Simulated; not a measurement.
**Sr2ZnWO6: O-17 NMR of the central transition**

Cell: a Materials Project structure (computed, not necessarily an observed phase), taken as it stands.

Space group P2_1/c (No. 14); a = 5.7365, b = 5.6753, c = 9.8717 Å, β = 125.43°.

```csv
site,Wyckoff,site symmetry,x,y,z
Sr,4e,1,0.7466,0.9871,0.7500
Zn,2c,-1,0.0000,0.0000,0.5000
W,2b,-1,0.5000,0.5000,0.5000
O9,4e,1,0.3099,0.2405,0.5297
O13,4e,1,0.2719,0.7206,0.5300
O17,4e,1,0.7962,0.5053,0.7390
```

One atom of each set is listed.

Method: Kohn–Sham DFT, PBE, plane waves and PAW, scalar-relativistic, 420 eV cutoff, Γ-centred 5×4×3 k-points, Fermi–Dirac smearing 0.02 eV.

O-17 has I = 5/2 and Q = -25.58 mb (Pyykkö 2018); at 23.5 T its Larmor frequency is ν₀ = 135.7 MHz. Only the quadrupole interaction is simulated: positions count from each site's isotropic chemical shift, and J coupling is left out, as are shift anisotropy and dipolar coupling, which fast spinning averages.

Q: Simulate the second-order pattern (fast magic-angle spinning, Gaussian broadening 0.007 kHz) of site O9 (1 W at 1.95 Å, 1 Zn at 2.12 Å, angle 164°; also 4 Sr at 2.60–3.18 Å).

A: The calculation gives C_Q = -1.87 MHz and η = 0.23, so ν_Q = 0.280 MHz and the centre of gravity lies at -1.16 ppm (-0.157 kHz).

```tsv
offset (kHz)	height
-0.4075	0
-0.3973	0
-0.3871	5
-0.3769	7
-0.3667	7
-0.3565	7
-0.3463	7
-0.3361	7
-0.3259	8
-0.3157	8
-0.3055	8
-0.2953	8
-0.2850	9
-0.2748	11
-0.2646	35
-0.2544	43
-0.2442	50
-0.2340	65
-0.2238	93
-0.2136	71
-0.2034	60
-0.1932	55
-0.1830	53
-0.1728	51
-0.1626	51
-0.1524	51
-0.1422	52
-0.1320	54
-0.1217	56
-0.1115	61
-0.1013	68
-0.0911	85
-0.0809	100
-0.0707	74
-0.0605	64
-0.0503	57
-0.0401	51
-0.0299	14
-0.0197	0
-0.0095	0
```

At O9 V_zz points along the line of its two bonds (within 7°).

The largest force is 0.5 eV/Å, so the atoms aren't at the calculated equilibrium and relaxing them would move these values. Without spin–orbit coupling the gradients at and beside W can be off by some per cent, at some sites by more.

Hardware: 1 thread of Arm Neoverse V2 (aarch64; 8 cores open to the job, memory cap 2.5 GiB, no GPU), a shared host with a load of 0.6 a core. Wall time 73 s, CPU time 74 s, peak memory 0.89 GiB.
